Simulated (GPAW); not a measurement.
Crystal: Sb.

```
Sb
1.0
    -1.87134    1.87134    1.87134
     1.87134   -1.87134    1.87134
     1.87134    1.87134   -1.87134
Sb
1
Direct
  0.00000 0.00000 0.00000
```

This isn't the form of Sb at room conditions, which is rhombohedral.

```yaml
Program: GPAW 26.7.0
Task: relaxation of cell and atoms
Functional: PBEsol
Dispersion: D3(BJ)
Potentials_or_basis: PAW data sets generated in the run's folder for this functional
Cutoff: 600 eV
Basis: pw
k_mesh: 10 × 10 × 10
Occupations: fermi-dirac, width 0.05 eV
Spin: no spin polarisation
```

At the start: pressure -3.7 GPa; volume 26.21 Å³/atom.

How do energy, volume and symmetry change on relaxing?

Over 3 steps the energy falls by 16.9 meV/atom and the volume is 24.75 Å³/atom (-5.6 %); space group Im-3m (No. 229, to 0.05 Å).

Step by step:
| step | energy change (eV) | largest force (eV/Å) | pressure (GPa) | volume (Å³) |
| --- | --- | --- | --- | --- |
| 1 | 0.0000 | 0.0000 | -3.72 | 26.21 |
| 2 | -0.0121 | 0.0000 | -2.08 | 25.54 |
| 3 | -0.0169 | 0.0000 | 0.13 | 24.75 |

Final structure:
```
CELL_PARAMETERS angstrom
-1.83594 1.83594 1.83594
1.83594 -1.83594 1.83594
1.83594 1.83594 -1.83594
ATOMIC_POSITIONS crystal
Sb 0.00000 0.00000 0.00000
```

Caveat: the real-space grid changes only in steps as the cell moves; pairwise dispersion overbinds metals, which lowers pressure and volume.

Time and hardware: the PBEsol+D3(BJ) cell relaxation behind this took 33 s of wall time on one thread of Arm Neoverse V1. The host was shared with other jobs.
